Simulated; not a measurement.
## AgI, one cell by several methods

```
Ag I
1.0
     4.66983    0.00000    0.00000
     0.00000    4.66983    0.00000
     0.00000    0.00000    6.11768
Ag I
2 2
Direct
  0.00000 0.00000 0.00000
  0.50000 0.50000 0.00000
  0.50000 0.00000 0.30000
  0.00000 0.50000 0.70000
```

Atom numbers follow the list: Ag1, Ag2, I3, I4.

The geometry is COD entry 1509387, unchecked; take it as a test cell. The listed cell was then made from it by scaling, straining or moving an atom.

Spin–orbit coupling is left out, though it moves levels of the heavy atoms by tenths of an eV or more.

Levels of theory: DFT, LDA, PAW with the program's default frozen-core files, scalar-relativistic; DFT, LDA, all-electron PAW with datasets made for the crystal, scalar-relativistic; DFT, LDA, all-electron LAPW, scalar-relativistic.

For PAW: a Γ-centred 6×6×5 k mesh, Fermi–Dirac smearing of 0.02 eV, cutoff 420 eV, no spin polarisation; the PAW files were made with PBE, and the program remakes their frozen cores for this functional. The crystal-made all-electron datasets (AE datasets) take a cutoff of 240 eV at this cell. LAPW targets a basis error of 1 meV/atom. The runs share mesh, smearing and spin set-up. Plane-wave (PAW) pressures include the program's estimate of the Pulay term.

Stress and pressure are positive in compression.

The change that made this cell: volume scaled by 1.06.

| quantity | PAW | AE datasets | LAPW |
| --- | --- | --- | --- |
| pressure (GPa) | -5.32 | -5.31 | -5.31 |
| stress xx (GPa) | -5.49 | -5.49 | -5.48 |
| stress zz (GPa) | -4.98 | -4.97 | -4.97 |
| force on I3, z (eV/Å) | -0.972 | -0.970 | -0.971 |
| band gap (eV) | 1.087 | 1.087 | 1.087 |

Run times: 3 timed runs behind this (inputs of 4 atoms) took 12 to 53 s of wall time each, on one thread of Arm Neoverse V1. Launch command: `dft run input.yaml --threads 1 --pin off --max-ram 4096MiB --backend cpu --events-out ev --progress --plain --runs-dir out`. The hosts were shared, so the times are rough. The program was a development build.
